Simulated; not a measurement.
BiRh:

```
Bi Rh
1.0
     4.09400    0.00000    0.00000
    -2.04700    3.54551    0.00000
     0.00000    0.00000    5.66300
Bi Rh
2 2
Direct
  0.66667 0.33333 0.75000
  0.33333 0.66667 0.25000
  0.00000 0.00000 0.50000
  0.00000 0.00000 0.00000
```

Base run:

| Property | Result |
| --- | --- |
| Program | unnamed code |
| Functional | PBEsol |
| Potentials or basis | all-electron LAPW, scalar-relativistic |
| Cutoff | 250 eV |
| Density cutoff | 1002 eV |
| Basis error allowed | 0.002 eV/atom |
| k mesh | 8 × 8 × 5 |
| Occupations | fermi-dirac, width 0.05 eV |
| Spin | no spin polarisation |

Its results: pressure 0.4 GPa.

After a change of settings the same cell gave: pressure -2.7 GPa. Which change was it?
A. functional from PBEsol to LDA
B. basis error allowed from 0.002 eV/atom to 0.001 eV/atom
C. functional from PBEsol to r2SCAN

A.

LDA binds more tightly than PBEsol, so the same cell stands under less pressure.

Not every run made on this cell is shown here.

Run times: 4 timed runs behind this (inputs of 4 atoms) needed 51 to 81 s of wall time each, on 2 threads of AMD EPYC (Zen 3) or Intel Xeon at 2.5 GHz (Skylake/Cascade Lake). The hosts were shared, so the times are rough. The program was a development build.
